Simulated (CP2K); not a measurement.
In2Au under changes of volume

One of the cells (22.907 Å³/atom); the others are scaled copies at fixed shape and fractional positions:

```
Au In
1.0
     4.59761    0.00000    0.00000
     2.29880    3.98165    0.00000
     2.29880    1.32722    3.75393
Au In
1 2
Direct
  0.00000 0.00000 0.00000
  0.75000 0.75000 0.75000
  0.25000 0.25000 0.25000
```

| Quantity | Value |
| --- | --- |
| Program | CP2K 2026.2 |
| Functional | LDA |
| Potentials or basis | GTH_POTENTIALS Au GTH-PADE-q11, In GTH-PADE-q13; TZVP-MOLOPT-PBE-GTH basis |
| Density cutoff | 6803 eV |
| k mesh | 7 × 7 × 7 |
| Occupations | fermi-dirac, width 0.1 eV |
| Spin | no spin polarisation |

```csv
volume (Å³/atom),energy over the lowest point (meV/atom),pressure (GPa)
21.532,23.91,5.7
21.990,10.87,3.6
22.448,3.13,1.8
22.907,0.00,0.3
23.365,0.94,-1.1
23.823,5.54,-2.3
24.281,?,?
```

What does the run at 24.281 Å³/atom give?

Energy over the lowest point 13.49 meV/atom; pressure -3.4 GPa.

Worked out: A Birch-Murnaghan fit of order 3 (a polynomial in V^(-2/3)) to the other rows has its minimum at 23.02 Å³/atom with B0 = V·E''(V) = 70 GPa and B' = 5.3. It gives 13.29 meV/atom at 24.281 Å³/atom, against the run's 13.49, and -dE/dV = -3.2 GPa, against -3.4.

Energies are extrapolated to zero smearing.

Caveats: with these potentials and basis sets, volumes of gold and of layered tellurides can stand 1.5 % and more from those of plane-wave programs; the basis of atomic orbitals isn't converged, which shifts pressures, moduli and gaps.

Time and hardware: 7 timed runs behind this (LDA single point; inputs of 3 atoms) took 80 s to 1.9 min of wall time each (median 96 s), on one thread of Arm Neoverse V2. Launch command: `OMP_NUM_THREADS=1 cp2k.psmp -i in2au_eos.inp -o in2au_eos.out`. The hosts were shared, so the times are rough.
